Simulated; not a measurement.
Runs of the program on MnI2. It takes space group P-3m1 (No. 164, trigonal). The conventional cell has a = 4.160 Å, b = 4.160 Å, c = 6.820 Å, α = 90.00°, β = 90.00°, γ = 120.00°. I (site symmetry 3m) has 3 Mn at 2.95 Å as nearest neighbours. Mn (site symmetry -3m) has 6 I at 2.95 Å as nearest neighbours.

| potentials or basis | spin | k mesh | cutoff (eV) | basis error allowed | gap on the mesh (eV) | pressure (GPa) | moment (μB) | largest force (eV/Å) |
| --- | --- | --- | --- | --- | --- | --- | --- | --- |
| all-electron PAW datasets made for the crystal | collinear, ferromagnetic start | 7 × 7 × 4 | 260 | - | 1.12 | -2.5 | 5.00 | 0.53 |
| all-electron LAPW, inner shells corrected to Dirac's equation | collinear, ferromagnetic start | 7 × 7 × 4 | 190 | 0.002 eV/atom | 1.12 | -2.5 | 5.00 | 0.53 |
| all-electron LAPW, relativistic spinors | non-collinear, ferromagnetic start, SOC | 5 × 5 × 3 | 190 | 0.002 eV/atom | 1.14 | -2.4 | 4.99 | (a) |
| all-electron LAPW, scalar-relativistic | collinear, ferromagnetic start | 5 × 5 × 3 | 190 | 0.002 eV/atom | 1.17 | -2.4 | 5.00 | 0.53 |
| all-electron LAPW, scalar-relativistic | collinear, ferromagnetic start | 7 × 7 × 4 | 190 | 0.002 eV/atom | 1.12 | -2.5 | 5.00 | 0.53 |

Alike in all rows: task band structure; level PBEsol; cell as given; smearing fermi-dirac 0.05 eV.

Question: Fill in the values left out.

Answer: (a) 0.52.

Caveats: the cell's inner coordinates are idealised or old, which leaves forces on the atoms; this functional lacks dispersion, which binds the layers, so the pressure and a relaxed spacing across them are unreliable; spin-orbit coupling is left out, which moves the levels of the heavy elements (some runs); the magnetic state may not be the lowest (some runs).

A k mesh can miss the band edges, and rows without SOC leave out spin-orbit coupling on I.

The runs don't all hold the same shells in valence.

Wall times with 3 atoms in the input: PBEsol band structure (4 runs), 5.2 to 20 s each; PBEsol band structure with spin-orbit coupling, 40 s. They ran on 4 threads of Arm Neoverse V1 or Intel Xeon 6975P-C (Granite Rapids). Launch command: `dft run input.yaml --threads 4 --pin off --max-ram 12288MiB --backend cpu --events-out ev --progress --plain --runs-dir out`. The times give a sense of scale, and aren't a controlled comparison. The hosts were shared, and the program was a development build.
